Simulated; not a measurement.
SnSe: competing structures

All numbers below come from DFT PBE, scalar-relativistic, plane waves, PAW. All cells share a 420 eV cutoff and Γ-centred k meshes spaced at most about 0.3 Å⁻¹ (about 0.25 or finer for metals, 2π included). No spin polarisation.

The zero of energy is the elements' standard structures at the same level; no fitted shifts are applied. The references include grey tin.

Temperature and zero-point effects are left out. Larger cells and other orderings weren't all tried, so the list isn't exhaustive. Weakly bound directions are ill-defined at this level, which has no dispersion term (Pnma, Cmcm, P1, I4/mcm, P4/nmm), and this can change margins and order among such cells. Kohn–Sham gaps at this level usually fall short of measured ones. The zero gap of P6_3/mmc, P6/mmm may come from the functional, which often closes small gaps. The reference form of Se is held partly by dispersion forces, which this level lacks.

Invented guesses and database cells were relaxed alike, and ends that match in structure were merged. ΔE counts from the first row. Coordination counts Se atoms around Sn (those within 1.25 times the shortest such distance or 1.15 times the sum of covalent radii; a plus sign parts nearer from farther groups). The ends were matched against large subsets of the Crystallography Open Database and the Materials Project, so a missing match doesn't prove that a structure is unreported.

```tsv
#	reached from	type and space group	atoms	Å³/atom	coordination	ΔE (meV/atom)	gap on mesh (eV)	in databases	checks
1	a Materials Project cell	GeS, Pnma (No. 62)	8	28.3	Sn 3+3	0	0.67	Materials Project, matches COD	-
2	a cell as deposited in COD	rock salt, Fm-3m (No. 225)	2	27.8	Sn 6	5	0.49	COD	-
3	a measured cell (COD)	Cmcm (No. 63)	4	27.9	Sn 1+4	13	0.39	COD	-
4	a relaxed cell, shaken at random and relaxed again	P1 (No. 1)	8	32.2	Sn 3+2	48	1.00	no match	-
5	nickel arsenide type (P6_3/mmc)	nickel arsenide, P6_3/mmc (No. 194)	4	28.3	Sn 6	66	0.00	no match	-
6	5-connected net, two elements alternating	I4/mcm (No. 140)	8	45.2	Sn 2+2	87	1.17	no match	-
7	litharge type (P4/nmm)	P4/nmm (No. 129)	4	29.6	Sn 4	144	0.41	no match	-
8	ordered vacancies on the anion sites of fluorite	zinc blende, F-43m (No. 216)	2	39.0	Sn 4	236	0.12	no match	unstable against strain, though with no imaginary mode at Γ (other wave vectors untested)
9	CoSn type (P6/mmm)	P6/mmm (No. 191)	6	29.2	Sn 4+2	313	0.00	no match	-
10	3-connected net, two elements alternating	P4_132 (No. 213)	8	60.2	Sn 3	511	0.11	no match	-
```

The lowest: Space group Pnma (No. 62), orthorhombic, a = 11.785 Å, b = 4.205 Å, c = 4.567 Å. Sn is surrounded by 3 Se at 2.79–2.82 Å and 3 Se at 3.44–3.54 Å; around Se lie 3 Sn at 2.79–2.82 Å. Its energy over the elements is −0.438 eV/atom. It is a structure that the Crystallography Open Database (COD) lists. Another listed form, in Fm-3m, lies only 5 meV/atom higher, within the functional's error.

```
Sn Se
1.0
    11.78476    0.00000    0.00000
     0.00000    4.20539    0.00000
     0.00000    0.00000    4.56728
Sn Se
4 4
Direct
  0.62118 0.75000 0.38360
  0.87882 0.25000 0.88360
  0.37882 0.25000 0.61640
  0.12118 0.75000 0.11640
  0.14515 0.25000 0.52391
  0.64515 0.25000 0.97609
  0.35485 0.75000 0.02391
  0.85485 0.75000 0.47609
```

The second: Space group Fm-3m (No. 225), cubic, a = 6.062 Å. Sn has 6 Se at 3.03 Å; around Se lie 6 Sn at 3.03 Å. Counting Se atoms around Sn, the first has Sn 3+3 and the second has Sn 6. Shaken at random and relaxed again, row 6 falls into row 4, 39 meV/atom lower, so it is a saddle point or a shallow minimum. Cells without such a test can be saddle points.

```cif
data_structure
_symmetry_space_group_name_H-M 'Fm-3m'
_symmetry_Int_Tables_number 225
_cell_length_a 6.0616
_cell_length_b 6.0616
_cell_length_c 6.0616
_cell_angle_alpha 90.000
_cell_angle_beta 90.000
_cell_angle_gamma 90.000
_cell_volume 222.72
loop_
_atom_site_label
_atom_site_type_symbol
_atom_site_symmetry_multiplicity
_atom_site_Wyckoff_symbol
_atom_site_fract_x
_atom_site_fract_y
_atom_site_fract_z
_atom_site_occupancy
Sn1 Sn 4 a 0.00000 0.00000 0.00000 1
Se1 Se 4 b 0.50000 0.00000 0.00000 1
```

Some candidate types were left out of the draw beforehand, so a known form may be missing.
